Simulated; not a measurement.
## ZnNi, one cell by several methods

```yaml
crystal:
  lattice:
    - [2.67391, 0.00000, 0.00000]
    - [0.00000, 2.67391, 0.00000]
    - [0.00000, 0.00000, 3.15521]
  atoms:
    - { symbol: Zn, position: [0.50000, 0.50000, 0.50000] }
    - { symbol: Ni, position: [0.00000, 0.00000, 0.00000] }
```

Atoms are numbered in the order listed.

Structure from Materials Project entry mp-429 (possibly hypothetical), not relaxed further. The listed cell was then made from it by scaling, straining or moving an atom.

Spin polarisation is left out, and whether a magnetic state lies lower isn't shown here.

All numbers are computed: DFT, r2SCAN, PAW with the program's default frozen-core files, scalar-relativistic; DFT, r2SCAN, all-electron LAPW, scalar-relativistic.

For PAW: a Γ-centred 12×12×10 k mesh, Fermi–Dirac smearing of 0.03 eV, cutoff 500 eV, no spin polarisation; the PAW files were made with PBE, and the program remakes their frozen cores for this functional. LAPW targets a basis error of 1 meV/atom. The runs share mesh, smearing and spin set-up. Plane-wave (PAW) pressures include the program's estimate of the Pulay term.

Stress and pressure are positive in compression.

The change that made this cell: volume scaled by 0.975.

```csv
quantity,PAW,LAPW
pressure (GPa),?,4.32
stress xx (GPa),?,?
stress zz (GPa),4.87,4.82
```

Q: Fill in "LAPW" for the row "stress xx (GPa)".

A: 4.07.

Q: Give the missing entry: row "pressure (GPa)", column "PAW".

A: 4.40.

Q: Give the missing entry: row "stress xx (GPa)", column "PAW".

A: 4.16.

Timing: of two timed runs behind this (inputs of 2 atoms), the shorter needed 14 s of wall time and the longer 42 s, on one thread of Arm Neoverse V1. Launch command: `dft run input.yaml --threads 1 --pin off --max-ram 2048MiB --backend cpu --events-out ev --progress --plain --runs-dir out`. The hosts were shared with other jobs. The program was a development build.
